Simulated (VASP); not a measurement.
A run of VASP 6.6.1 is set up as follows.

File INCAR:

```
SYSTEM = GaAs
PREC = Accurate ; ENCUT = 600
EDIFF = 1E-7 ; ISMEAR = -1
SIGMA = 0.05 ; LREAL = .False.
LASPH = .True. ; NELM = 60
ALGO = Fast ; ISIF = 3
LWAVE = .False. ; LCHARG = .False.
GGA = B5 ; ALDAX = 1.0
AGGAX = 1.0 ; AGGAC = 1.0
ALDAC = 0.0 ; IBRION = 2
NSW = 40 ; EDIFFG = -0.01
```

KPOINTS

```
regular mesh
0
Gamma
  8 8 4
  0 0 0
```

File POSCAR:

```
GaAs
1.0
    3.9935904432      0.0000000000      0.0000000000
   -1.9967952216      3.4585507761      0.0000000000
    0.0000000000      0.0000000000      6.5861091900
As Ga
2 2
Direct
    0.6666666667      0.3333333333      0.8740159000
    0.3333333333      0.6666666667      0.3740159000
    0.6666666667      0.3333333333      0.4999841000
    0.3333333333      0.6666666667      0.9999841000
```

Potentials or basis: VASP PAW PBE potentials, release 64 (As, Ga_d).

Command:

```sh
$ cat potpaw_PBE.64/As/POTCAR potpaw_PBE.64/Ga_d/POTCAR > POTCAR
$ mpirun -np 1 vasp_std > vasp.out
```

Q: What does it give for the band gap on the k mesh?

A: None (metal or under the smearing width).

Q: What does it give for the space group after relaxing (to 0.05 Å)?

A: P6_3mc (No. 186).

Q: Predict the relaxed volume.

A: 25.27 Å³/atom.

Q: Predict the relaxed cell.

A: a = 4.136 Å, b = 4.136 Å, c = 6.824 Å, α = 90.00°, β = 90.00°, γ = 120.00°.

The path:
| step | energy change (eV) | largest force (eV/Å) | pressure (GPa) | volume (Å³) |
| --- | --- | --- | --- | --- |
| 1 | 0.0000 | 0.0245 | 6.65 | 90.97 |
| 2 | -0.1788 | 0.0238 | -1.29 | 103.98 |
| 3 | -0.1907 | 0.0138 | 0.02 | 101.05 |
| 4 | -0.1907 | 0.0150 | -0.08 | 101.26 |
| 5 | -0.1907 | 0.0011 | 0.03 | 101.07 |

Caveat: the PAW data sets were made with another functional, which shifts forces and pressure a little; this crystal is a semiconductor, whose small gap the functional closes, so the metal is an error of the method.

The BLYP cell relaxation behind this (4 atoms in its input) needed 7.1 min (wall time) on one MPI rank of Intel Xeon Platinum 8559C (Emerald Rapids). The host was shared with other jobs.
